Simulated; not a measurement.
## Is this MnPt structure stable?

It was relaxed at this level from a cell as deposited in COD.

Theory: DFT PBE, scalar-relativistic, plane waves, PAW. The final run on the 2-atom cell used 420 eV, a Γ-centred 20×20×16 mesh, 0.10 eV smearing and collinear spin.

```xyz
2
Lattice="2.9370 0.0000 0.0000 0.0000 2.9370 0.0000 0.0000 0.0000 3.5055" Properties=species:S:1:pos:R:3 pbc="T T T"
Mn    0.0000    0.0000    0.0000
Pt    1.4685    1.4685    1.7528
```

Formation energies are uncorrected and refer to the elements' standard structures at the same level.

Q: These tests were run: energy against the elements; random kick, then relaxation without symmetry; phonons at Γ; elastic tensor. What do they show?

A:

| test | result |
| --- | --- |
| energy against the elements | −0.31 eV/atom |
| random kick, then relaxation without symmetry | returns |
| phonons at Γ | lowest optical mode 172 cm⁻¹ |
| elastic tensor | least eigenvalue 60 GPa |

It fails none of these tests. Competing phases weren't compared here. Phonons away from Γ weren't computed.

These runs have no spin–orbit coupling, which can matter for Pt. The magnetic state reached may not be the lowest. The kick test ran on a coarse mesh. The run for the phonons used a 20×20×16 k mesh and Gaussian smearing of 0.20 eV. The run for the elastic tensor used a 20×20×16 k mesh and Gaussian smearing of 0.20 eV. The cell carries site moments Mn 3.9; Pt 0.4 μB.

Wall time of the runs, where recorded: PBE single point (2 atoms), 2.3 s; PBE cell relaxation (2 atoms), 2.6 min; PBE phonon run, 7.6 min; PBE elastic-constant run (2 atoms), 9.5 min. They ran on one thread of AMD EPYC 9R45 (Zen 5). This isn't a like-for-like benchmark. The hosts were shared with other jobs. The program was a development build.
